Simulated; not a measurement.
# ZrB2 (P6/mmm): notebook, part 2 of 2

The steps go on from the part before.

## Step 5: Band structure, PBEsol

The input, input.yaml:

```yaml
crystal:
  lattice:
    - [3.17, 0.0, 0.0]
    - [-1.585, 2.74530053, 0.0]
    - [0.0, 0.0, 3.533]
  atoms:
    - { symbol: Zr, position: [0.0, 0.0, 0.0] }
    - { symbol: B, position: [0.6666666667, 0.3333333333, 0.5] }
    - { symbol: B, position: [0.3333333333, 0.6666666667, 0.5] }
hamiltonian:
  xc: pbesol
  pseudopotentials: { kind: paw }
kpoints:
  mp_grid: { grid: [10, 10, 8] }
  band_path:
    path:
      - [[0.0, 0.0, 0.0], [0.5, 0.0, 0.0], [0.3333333333, 0.3333333333, 0.0], [0.0, 0.0, 0.0], [0.0, 0.0, 0.5], [0.5, 0.0, 0.5], [0.3333333333, 0.3333333333, 0.5], [0.0, 0.0, 0.5]]
      - [[0.5, 0.0, 0.5], [0.5, 0.0, 0.0]]
      - [[0.3333333333, 0.3333333333, 0.0], [0.3333333333, 0.3333333333, 0.5]]
    npoints: 14
scf:
  occupations: { method: fermi_dirac, width: 0.05 }
  n_extra_bands: 7
output:
  forces: true
  stress: true
  eigenvalues: true
  fatbands: true
  write_density: true
  write_potential: true
  elf: true
  volumetric_format: npy
```

Potentials or basis: built-in PAW.

Command:

```console
$ dft run input.yaml --threads 2 --pin off --max-ram 5632MiB --backend cpu --events-out ev --progress --plain --runs-dir out
```

The log of the run:

```text
Warning: RAYON_NUM_THREADS=2 ignored (pool sized by the plan → 2); use --threads N
scf.n_extra_bands = 7 over 9 filled bands (N_el = 18.0): the run solves 16 bands
Engine: dft, aarch64-unknown-linux-gnu
Pseudopotentials: kind: paw
Pseudopotential: Zr, paw, valence charge 12, recommended cutoff 420 eV (normal), Zr.paw
Pseudopotential: B, paw, valence charge 3, recommended cutoff 420 eV (normal), B.paw
Functional definition: PBEsol
  exchange = pbesol_x
  correlation = pbesol_c
Crystal: 3 atoms, lattice volume = 30.746 Å³
Basis set: ecut = 420 eV, 575 PW (Γ), exchange–correlation on 48×48×48 points (8 copies of the dense FFT grid, shifted against one another)
Bands: 16, of which v1, the nominal top of the filled ones, is band 9 counted from 1 (8 counted from 0)
Symmetry: 24 space group operations
Space group: P6/mmm (ITA 191), of the structure as read, at distance tolerance 3.1e-5 Å
k-points: 70 of 800
Non-local potential: Zr, projectors of the file, l = 0: 3, l = 1: 2, l = 2: 2, l = 3: 2
Non-local potential: B, projectors of the file, l = 0: 2, l = 1: 2, l = 2: 1
PAW form: soft (Blöchl's): semilocal exchange-correlation on the pseudo side does not see the compensation charge
PAW frozen core: Zr, regenerated for the run's functional, and the local potential with it (the file was generated under x = pbe(κ = 0.804, μ = 0.2195149727645171), c = pbe(β = 0.06672455060314922))
PAW frozen core: B, regenerated for the run's functional, and the local potential with it (the file was generated under x = pbe(κ = 0.804, μ = 0.2195149727645171), c = pbe(β = 0.06672455060314922))
PAW one-centre angular grid: Zr, 590 points (default); XC on 64 Gauss nodes
PAW one-centre angular grid: B, 110 points (default); XC on 64 Gauss nodes
Initial density: superposition of atomic densities (neutral atoms: chi_scale 0, normalization atom), corrected by the library's trained network
Initial wavefunctions: pseudopotential atomic-orbital guess
Functional: x = pbesol(κ = 0.804, μ = 0.12345679012345678), c = pbesol(β = 0.046)
SCF iter   1: F=—  HF=-4437.214986 eV  |F-HF|=—  |Δ(HF+E_count)|=         —  Δρ=4.97e-3  dr2=1.17e-2  ethr=1.77e-3  ⟨swp⟩=5.2  Hψ=5491  notcnv=0  defer=15
preconditioner: auto → none  [insulator: Δε(μ)=0.190 eV  Ē_g=10.774 eV  σ=0.050 eV  W_gap=0.64  n_scr=8 (ndim 8)  ℏωp=21.2 eV  f_vac=0.000  D(μ)=0.34/eV (n_scr^D=0)  ε∞_Penn≈4.9]
SCF iter   2: F=—  HF=-4437.211958 eV  |F-HF|=—  |Δ(HF+E_count)|=   3.03e-3  Δρ=2.09e-3  dr2=2.15e-3  ethr=6.50e-5  ⟨swp⟩=1.0  Hψ=1680  notcnv=0  defer=52
SCF iter   3: F=—  HF=-4437.211384 eV  |F-HF|=—  |Δ(HF+E_count)|=   5.74e-4  Δρ=2.71e-4  dr2=1.33e-5  ethr=1.19e-5  ⟨swp⟩=2.0  Hψ=1267  notcnv=0  defer=52
SCF iter   4: F=—  HF=-4437.211396 eV  |F-HF|=—  |Δ(HF+E_count)|=   1.21e-5  Δρ=8.28e-5  dr2=1.00e-6  ethr=7.37e-8  ⟨swp⟩=2.6  Hψ=1543  notcnv=0  defer=52
iter 5 did not close the SCF: its close was put off for the readings that it lacked (scf_convergence_deferred on its scf_iter line)
SCF iter   5: F=-4437.211396 eV  HF=-4437.211396 eV  |F-HF|=4.78e-9  |Δ(HF+E_count)|=   7.90e-8  Δρ=5.11e-6  dr2=6.88e-9  ethr=5.57e-9  ⟨swp⟩=1.4  Hψ=1115  notcnv=0  defer=52
SCF iter   6: F=-4437.211396 eV  HF=-4437.211396 eV  |F-HF|=1.37e-10  |Δ(HF+E_count)|=   2.09e-9  Δρ=1.38e-6  dr2=3.04e-10  ethr=3.82e-11  ⟨swp⟩=8.4  Hψ=6256  notcnv=0
SCF 1 converged in 6 iterations: F = -4437.211396 eV  dr2 = 3.04e-10
NSCF: frozen V_eff on 129 k-points
SCF converged after 6 iterations
Free energy (F): -4437.211396 eV
Harris-Foulkes:  -4437.211396 eV  (|F-HF|=1.37e-10)
Internal energy: -4437.208587 eV  (E = F + TS)
E sigma→0 (E₀):  -4437.209991 eV
Entropy (-TS):   -0.002809 eV (-0.936 meV/atom)
Fermi energy:    15.589795 eV
--- Per-component energies (eV) ---
  E_band       = -26.206643
  E_kinetic    = 434.746960
  E_local      = -557.971539  (includes V_loc(G=0)·N_el)
  E_nonlocal   = 102.208491
  E_hartree    = 175.966292
  E_xc         = -227.454853
  E_vxc        = -270.572206  (∫ρ·V_xc dr)
  E_paw        = -3050.714475  (= ΣΔE_a)
  E_vpaw       = -86.550700  (= ΣTr[D̂ρ^β])
  E_aug_tail   = 0.000015  (compensation charges beyond the density's cutoff)
  E_ewald      = -1314.184620
  E_core_change = 0.195142  (= ΣΔE_core)
  E_smearing   = -0.002809  (= −TS)
  E_closure    = -0.000000  (closes the sum)
  Σ components = -4437.211396   (vs F -4437.211396, Δ=0.00e0)
--- Forces (eV/Å), atoms counted from 1 ---
  atom   1  Zr     0.00000000     0.00000000     0.00000000
  atom   2  B      0.00000000     0.00000000     0.00000000
  atom   3  B      0.00000000    -0.00000000     0.00000000
  max |Σ_I F_I| component: 1.11e-16 eV/Å
--- Stress (GPa, compression-positive) ---
       -4.026139       0.000000       0.000000
        0.000000      -4.026139       0.000000
        0.000000       0.000000      -4.142989
  P = ⅓ Tr σ = -4.0651 GPa (-40.651 kbar)
--- Band table (eV; the first three rows and the last of 70) ---
  k-point 0: bands = ["-32.8173", "-11.0385", "-10.4799", "-10.4799", "2.9929", "13.0696", "13.0707", "13.0707", "13.3726", "19.0799", "19.0799", "19.8821", "19.8821", "20.5951", "20.8381", "20.8381"]
  k-point 1: bands = ["-32.8144", "-11.0949", "-10.4761", "-10.4761", "3.2243", "11.8737", "13.2179", "13.2179", "14.4972", "18.1094", "18.1094", "19.4143", "19.4143", "20.6145", "22.1560", "22.1560"]
  k-point 2: bands = ["-32.8074", "-11.2277", "-10.4668", "-10.4668", "3.8468", "10.4998", "13.6467", "13.6467", "15.7569", "16.9763", "16.9763", "18.3232", "18.3232", "20.6650", "23.2390", "24.2688"]
  k-point 69: bands = ["-32.6685", "-11.1673", "-11.1338", "-10.9929", "6.5361", "7.4914", "10.8112", "12.9328", "12.9919", "19.6966", "21.4300", "21.7928", "21.9483", "22.6540", "22.7813", "24.6798"]
```

bands.tsv:

```text
# k_distance	band_0	band_1	band_2	band_3	band_4	band_5	band_6	band_7	band_8	band_9	band_10	band_11	band_12	band_13	band_14	band_15
# fermi_ev = 15.589795
[... 145 lines left out ...]
8.729956	-48.258088	-26.688221	-26.686603	-26.686603	-8.515217	-8.515217	-5.066736	-2.564757	-2.564757	4.094834	5.359307	5.359307	6.958531	6.958531	7.118623	9.902815
8.793472	-48.257021	-26.705036	-26.683256	-26.683256	-8.567883	-8.567883	-4.926244	-2.567562	-2.567562	4.145665	5.740891	5.740891	6.842410	6.842410	6.923704	9.655632
8.856987	-48.256358	-26.715450	-26.681178	-26.681178	-8.600266	-8.600266	-4.836847	-2.568992	-2.568992	4.173758	6.030863	6.030863	6.740835	6.740835	6.809817	9.478467
8.920502	-48.256134	-26.718969	-26.680469	-26.680469	-8.611154	-8.611154	-4.806096	-2.569375	-2.569375	4.182506	6.152034	6.152034	6.689022	6.689022	6.772648	9.413076
```

fatbands.tsv:

```text
# ik	k_distance	band	e_minus_ef	zr0_l0_4S	zr0_l0_5S	zr0_l1_4P	zr0_l2_4D	b1_l0_2S	b1_l1_2P	b2_l0_2S	b2_l1_2P
# fermi_ev = 15.589795
# lock_threshold_ev = 1e-12
# [0, 0, 0] at k_distance = 0.000000
# [0.5, 0, 0] at k_distance = 1.144353
# [0.3333333333, 0.3333333333, 0] at k_distance = 1.805045
# [0, 0, 0] at k_distance = 3.126430
# [0, 0, 0.5] at k_distance = 4.015644
# [0.5, 0, 0.5] at k_distance = 5.159997
# [0.3333333333, 0.3333333333, 0.5] at k_distance = 5.820690
# [0, 0, 0.5] at k_distance = 7.142074
# [0.5, 0, 0.5] at k_distance = 7.142074
# [0.5, 0, 0] at k_distance = 8.031288
# [0.3333333333, 0.3333333333, 0] at k_distance = 8.031288
# [0.3333333333, 0.3333333333, 0.5] at k_distance = 8.920502
# jumps = 99 114
# n_points = 129
0	0.000000	0	-48.407062	0.919491	0.055430	0.000000	0.002746	0.011164	0.000000	0.011164	0.000000
0	0.000000	1	-26.628338	0.000000	0.000000	0.943371	0.000000	0.000000	0.028289	0.000000	0.028289
0	0.000000	2	-26.069688	0.000000	0.000000	0.991404	0.000000	0.000000	0.004244	0.000000	0.004244
0	0.000000	3	-26.069688	0.000000	0.000000	0.991404	0.000000	0.000000	0.004244	0.000000	0.004244
0	0.000000	4	-12.596904	0.067787	0.436333	0.000000	0.025198	0.234949	0.000000	0.234949	0.000000
0	0.000000	5	-2.520165	0.011702	0.098501	0.000000	0.866477	0.008088	0.000000	0.008088	0.000000
[... 2058 lines left out ...]
128	8.920502	14	6.772648	0.045227	0.852559	0.000000	0.016264	0.000000	0.000000	0.000000	0.000000
128	8.920502	15	9.413076	0.000000	0.000000	0.000000	0.053586	0.143969	0.279551	0.143969	0.279551
```

Run time: 1.9 s. Hardware: 2 threads of Arm Neoverse V2, shared host; peak memory 0.34 GiB.

Results:

```
Free energy            : -4437.2114 eV
Pressure               : -4.1 GPa
Band gap on the k mesh : none (metal or under the smearing width)
```

Levels at the corners of the path, in eV from the Fermi level:
```csv
point,band 6,band 7,band 8,band 9,band 10,band 11,band 12,band 13
Γ,-2.52,-2.52,-2.52,-2.22,3.49,3.49,4.29,4.29
M,-8.35,-3.80,-2.93,-2.61,2.36,2.39,5.04,5.11
K,-7.63,-6.82,-2.35,-2.35,1.66,1.66,3.25,8.64
Γ,-2.52,-2.52,-2.52,-2.22,3.49,3.49,4.29,4.29
A,-6.87,-0.83,-0.83,0.41,0.41,0.86,0.86,1.92
L,-6.85,-4.50,-4.04,-1.88,3.83,4.19,5.41,6.37
H,-8.61,-4.81,-2.57,-2.57,4.18,6.15,6.15,6.69
A,-6.87,-0.83,-0.83,0.41,0.41,0.86,0.86,1.92
L,-6.85,-4.50,-4.04,-1.88,3.83,4.19,5.41,6.37
M,-8.35,-3.80,-2.93,-2.61,2.36,2.39,5.04,5.11
K,-7.63,-6.82,-2.35,-2.35,1.66,1.66,3.25,8.64
H,-8.61,-4.81,-2.57,-2.57,4.18,6.15,6.15,6.69
```

Caveat: the PAW data sets come from PBE, with cores solved anew for the run's functional, which leaves a small shift of forces and pressure.

## Step 6: Overview

| task | spin | k mesh | points for each segment of the path | atoms under strain | gap on the mesh (eV) | pressure (GPa) |
| --- | --- | --- | --- | --- | --- | --- |
| band structure | SOC, no magnetisation | 10 × 10 × 8 | 14 | - | none | -4.1 |
| phonons | off | 8 × 8 × 6 | - | - | none | - |
| elastic constants | off | 8 × 8 × 6 | - | relaxed | none | -4.1 |
| band structure | off | 10 × 10 × 8 | 14 | - | none | -4.1 |

Alike in all rows: level PBEsol; potentials or basis built-in PAW; cell as given; cutoff (eV) 420; smearing fermi-dirac 0.05 eV.

Every run on the cell as given and a fine mesh finds a metal.

Caveats: the PAW data sets come from PBE, with cores solved anew for the run's functional, which leaves a small shift of forces and pressure; the cell is more than 3 GPa from zero pressure, which shifts response properties (some runs); elastic constants of metals need much finer meshes, so these are rough (some runs).

Total energies depend on the potentials used, so only differences within one code and one set of settings carry meaning.
